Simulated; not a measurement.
# YC2 (I4/mmm): band structure with PBEsol

Aim: the band structure of YC2 with PBEsol.

Program: an electronic-structure code. These are calculated values, not measurements. Logs are shortened: lines on timing, memory, paths and dates and some standing lists are left out, and cuts for length are marked.

**1. Starting point**

It takes space group I4/mmm (No. 139, tetragonal). The conventional cell has a = 3.677 Å, b = 3.677 Å, c = 6.188 Å, α = 90.00°, β = 90.00°, γ = 90.00°. Y (site symmetry 4/mmm) has 10 C at 2.44 to 2.68 Å as nearest neighbours. C (site symmetry 4mm) is surrounded by 1 C at 1.30 Å.

**2. Band structure, PBEsol**

Input file input.yaml:

```yaml
crystal:
  lattice:
    - [-1.83855, 1.83855, 3.0941]
    - [1.83855, -1.83855, 3.0941]
    - [1.83855, 1.83855, -3.0941]
  atoms:
    - { symbol: "Y", position: [0.0, 0.0, 0.0] }
    - { symbol: C, position: [0.6049, 0.6049, 0.0] }
    - { symbol: C, position: [0.3951, 0.3951, 0.0] }
hamiltonian:
  xc: pbesol
  pseudopotentials: { kind: paw }
kpoints:
  mp_grid: { grid: [10, 10, 10] }
  band_path:
    path:
      - [[0.0, 0.0, 0.0], [0.5, -0.5, 0.0], [0.5, -0.5, 0.1765436914], [0.3382718457, -0.3382718457, 0.3382718457], [0.0, 0.0, 0.0], [0.5, 0.5, -0.5], [0.6617281543, 0.3382718457, -0.3382718457], [0.5, 0.0, 0.0], [0.75, -0.25, -0.25], [0.8234563086, 0.1765436914, -0.5], [0.5, 0.5, -0.5]]
      - [[0.5, -0.5, 0.0], [0.75, -0.25, -0.25]]
    npoints: 14
scf:
  occupations: { method: fermi_dirac, width: 0.05 }
  n_extra_bands: 7
output:
  forces: true
  stress: true
  eigenvalues: true
  fatbands: true
```

Potentials or basis: built-in PAW.

The run is started by

```bash
dft run input.yaml --threads 2 --pin off --max-ram 5632MiB --backend cpu --events-out ev --progress --plain --runs-dir out
```

What it wrote:

```text
Warning: RAYON_NUM_THREADS=2 ignored (pool sized by the plan → 2); use --threads N
scf.n_extra_bands = 7 over 10 filled bands (N_el = 19.0): the run solves 17 bands
Engine: dft, x86_64-unknown-linux-gnu
Pseudopotentials: kind: paw
Pseudopotential: Y, paw, valence charge 11, recommended cutoff 420 eV (normal), Y.paw
Pseudopotential: C, paw, valence charge 4, recommended cutoff 420 eV (normal), C.paw
Functional definition: PBEsol
  exchange = pbesol_x
  correlation = pbesol_c
Crystal: 3 atoms, lattice volume = 41.836 Å³
Basis set: ecut = 420 eV, 815 PW (Γ), exchange–correlation on 60×60×60 points (8 copies of the dense FFT grid, shifted against one another)
Bands: 17, of which v1, the nominal top of the filled ones, is band 10 counted from 1 (9 counted from 0)
Symmetry: 16 space group operations
Space group: I4/mmm (ITA 139), of the structure as read, at distance tolerance 3.5e-5 Å
k-points: 102 of 1000
Non-local potential: Y, projectors of the file, l = 0: 3, l = 1: 2, l = 2: 2, l = 3: 1
Non-local potential: C, projectors of the file, l = 0: 2, l = 1: 2, l = 2: 1
PAW form: soft (Blöchl's): semilocal exchange-correlation on the pseudo side does not see the compensation charge
PAW frozen core: Y, regenerated for the run's functional, and the local potential with it (the file was generated under x = pbe(κ = 0.804, μ = 0.2195149727645171), c = pbe(β = 0.06672455060314922))
PAW frozen core: C, regenerated for the run's functional, and the local potential with it (the file was generated under x = pbe(κ = 0.804, μ = 0.2195149727645171), c = pbe(β = 0.06672455060314922))
PAW one-centre angular grid: Y, 590 points (default); XC on 64 Gauss nodes
PAW one-centre angular grid: C, 110 points (default); XC on 64 Gauss nodes
Initial density: superposition of atomic densities (neutral atoms: chi_scale 0, normalization atom), corrected by the library's trained network
Initial wavefunctions: pseudopotential atomic-orbital guess
Functional: x = pbesol(κ = 0.804, μ = 0.12345679012345678), c = pbesol(β = 0.046)
SCF iter   1: F=—  HF=-4289.099879 eV  |F-HF|=—  |Δ(HF+E_count)|=         —  Δρ=6.96e-3  dr2=2.70e-2  ethr=1.77e-3  ⟨swp⟩=6.0  Hψ=8526  notcnv=0  defer=26
preconditioner: auto → Kerker (q_TF=auto, 2.392 Å⁻¹)  [metal: Δε(μ)=0.056 eV  Ē_g=16.845 eV  σ=0.050 eV  W_gap=0.26  n_scr=10 (ndim 8)  ℏωp=23.7 eV  f_vac=0.000  D(μ)=0.81/eV (n_scr^D=0)]
SCF iter   2: F=—  HF=-4289.093978 eV  |F-HF|=—  |Δ(HF+E_count)|=   5.90e-3  Δρ=2.78e-3  dr2=4.33e-3  ethr=1.42e-4  ⟨swp⟩=1.7  Hψ=2646  notcnv=0  defer=110
SCF iter   3: F=—  HF=-4289.093165 eV  |F-HF|=—  |Δ(HF+E_count)|=   8.12e-4  Δρ=6.02e-4  dr2=1.12e-4  ethr=2.28e-5  ⟨swp⟩=2.0  Hψ=1994  notcnv=0  defer=110
SCF iter   4: F=—  HF=-4289.093176 eV  |F-HF|=—  |Δ(HF+E_count)|=   1.10e-5  Δρ=1.13e-4  dr2=3.35e-6  ethr=5.90e-7  ⟨swp⟩=2.5  Hψ=2503  notcnv=0  defer=110
SCF iter   5: F=—  HF=-4289.093178 eV  |F-HF|=—  |Δ(HF+E_count)|=   2.23e-6  Δρ=4.06e-5  dr2=5.83e-7  ethr=1.76e-8  ⟨swp⟩=2.5  Hψ=2432  notcnv=0  defer=110
SCF iter   6: F=-4289.093179 eV  HF=-4289.093179 eV  |F-HF|=4.75e-9  |Δ(HF+E_count)|=   2.37e-7  Δρ=6.94e-6  dr2=1.67e-8  ethr=5.26e-10  ⟨swp⟩=7.0  Hψ=7836  notcnv=0
SCF 1 converged in 6 iterations: F = -4289.093179 eV  dr2 = 1.67e-8
NSCF: frozen V_eff on 156 k-points
SCF converged after 6 iterations
Free energy (F): -4289.093179 eV
Harris-Foulkes:  -4289.093179 eV  (|F-HF|=4.75e-9)
Internal energy: -4289.086172 eV  (E = F + TS)
E sigma→0 (E₀):  -4289.089675 eV
Entropy (-TS):   -0.007007 eV (-2.336 meV/atom)
Fermi energy:    10.746713 eV
--- Per-component energies (eV) ---
  E_band       = -86.071731
  E_kinetic    = 479.503789
  E_local      = -713.230092  (includes V_loc(G=0)·N_el)
  E_nonlocal   = 106.546308
  E_hartree    = 212.338892
  E_xc         = -267.037908
  E_vxc        = -316.681217  (∫ρ·V_xc dr)
  E_paw        = -2963.164799  (= ΣΔE_a)
  E_vpaw       = -66.889164  (= ΣTr[D̂ρ^β])
  E_aug_tail   = 0.000018  (compensation charges beyond the density's cutoff)
  E_ewald      = -1144.233354
  E_core_change = 0.190974  (= ΣΔE_core)
  E_smearing   = -0.007007  (= −TS)
  E_closure    = 0.000000  (closes the sum)
  Σ components = -4289.093179   (vs F -4289.093179, Δ=0.00e0)
--- Forces (eV/Å), atoms counted from 1 ---
  atom   1  Y      0.00000000    -0.00000000    -0.00000000
  atom   2  C      0.00000000     0.00000000     0.15161387
  atom   3  C     -0.00000000     0.00000000    -0.15161387
  max |Σ_I F_I| component: 5.55e-17 eV/Å
--- Stress (GPa, compression-positive) ---
       -4.016641      -0.000000       0.000000
       -0.000000      -4.016641      -0.000000
        0.000000       0.000000      -2.668219
  P = ⅓ Tr σ = -3.5672 GPa (-35.672 kbar)
--- Band table (eV; the first three rows and the last of 102) ---
  k-point 0: bands = ["-31.7304", "-11.7319", "-11.7319", "-11.5496", "-4.7584", "4.9998", "6.0267", "7.5075", "7.5075", "10.2484", "10.2484", "11.1833", "13.2033", "13.7063", "18.4549", "18.8625", "18.8625"]
  k-point 1: bands = ["-31.7257", "-11.7856", "-11.7539", "-11.5579", "-4.6209", "5.0043", "5.8359", "6.9469", "7.3526", "9.9245", "10.8263", "11.7089", "13.5113", "14.6329", "17.9519", "18.9117", "19.1624"]
  k-point 2: bands = ["-31.7133", "-11.9026", "-11.8114", "-11.5799", "-4.3529", "4.8891", "5.5065", "6.4066", "7.1057", "9.2261", "12.2663", "12.9781", "13.8949", "16.3250", "16.7290", "19.0639", "19.8256"]
  k-point 101: bands = ["-31.7073", "-11.8621", "-11.8008", "-11.8008", "-4.4028", "3.6424", "6.8158", "6.8158", "8.0256", "9.8872", "14.3468", "14.7507", "14.7507", "14.7517", "15.9938", "15.9938", "18.5837"]
```

It took 2.6 s on 2 threads of Intel Xeon Platinum 8488C (Sapphire Rapids), shared host; peak memory 0.42 GiB.

Results:

- Free energy: -4289.0932 eV
- Pressure: -3.6 GPa
- Largest force: 0.152 eV/Å
- Band gap on the k mesh: none (metal or under the smearing width)

Forces in eV/Å, atoms in the order of the input:
```
Y    0.000  0.000  0.000
C    0.000  0.000  0.152
C    0.000  0.000 -0.152
```

Levels at the corners of the path, in eV from the Fermi level:
| point | band 8 | band 9 | band 10 | band 11 | band 12 | band 13 |
| --- | --- | --- | --- | --- | --- | --- |
| Γ | -3.24 | -3.24 | -0.50 | -0.50 | 0.44 | 2.46 |
| X | -3.95 | -3.78 | -2.83 | 2.62 | 4.16 | 5.24 |
| Y | -4.91 | -3.50 | -0.78 | 2.95 | 3.48 | 4.62 |
| S | -4.64 | -3.28 | 1.73 | 2.68 | 3.21 | 4.35 |
| Γ | -3.24 | -3.24 | -0.50 | -0.50 | 0.44 | 2.46 |
| Z | -3.93 | -2.72 | -0.86 | 3.60 | 4.00 | 4.00 |
| S1 | -4.64 | -3.28 | 1.73 | 2.68 | 3.21 | 4.35 |
| N | -4.85 | -3.14 | 2.00 | 2.99 | 3.29 | 3.64 |
| P | -4.79 | -2.64 | -0.22 | -0.22 | 4.62 | 5.24 |
| Y1 | -4.91 | -3.50 | -0.78 | 2.95 | 3.48 | 4.62 |
| Z | -3.93 | -2.72 | -0.86 | 3.60 | 4.00 | 4.00 |
| X | -3.95 | -3.78 | -2.83 | 2.62 | 4.16 | 5.24 |
| P | -4.79 | -2.64 | -0.22 | -0.22 | 4.62 | 5.24 |

Caveat: the PAW data sets come from PBE, with cores solved anew for the run's functional, which leaves a small shift of forces and pressure.
